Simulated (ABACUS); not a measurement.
# TiGa: equation of state with PBE

TiGa:

```
CELL_PARAMETERS angstrom
2.79596 0.00000 0.00000
0.00000 2.79596 0.00000
0.00000 0.00000 3.95289
ATOMIC_POSITIONS crystal
Ga 0.00000 0.00000 0.00000
Ti 0.50000 0.50000 0.50000
```

The cell comes from a database or a generator and needn't be the stable form of this composition.

* Program: ABACUS 3.10.1
* Task: equation of state
* Functional: PBE
* Potentials or basis: PseudoDojo NC SR 0.4.1 PBE standard
* Cutoff: 1143 eV
* Density cutoff: 4572 eV
* Basis: plane waves
* k mesh: 9 × 9 × 7
* Occupations: fermi-dirac, width 0.05 eV
* Spin: no spin polarisation
* Radial cutoff of the potentials (pseudo_rcut): 10 bohr
* SCF threshold on the density: 1e-08
* Max SCF steps: 100
* Eigensolver: dav
* Mixing: broyden
* Mixing share: 0.7
* Symmetry key: 1

| Item | Value |
| --- | --- |
| Equilibrium volume | 15.77 Å³/atom |
| Bulk modulus at fixed shape and positions | 117 GPa |
| Pressure derivative of the bulk modulus | 4.3 |

Energy against volume, from the lowest point:
```
volume (Å³/atom)  energy (meV/atom)
          14.524              41.64
          14.833              22.68
          15.142               9.81
          15.451               2.43
          15.760               0.00
          16.069               2.03
          16.378               8.06
```

All runs of the series together: 37 s on 4 threads of Intel(R) Xeon(R) Platinum 8488C (Sapphire Rapids), with other jobs on the host.

Caveat: the cell was scaled at fixed shape and fractional positions, which overstates the stiffness of a crystal with free parameters, most of all of layers and chains.
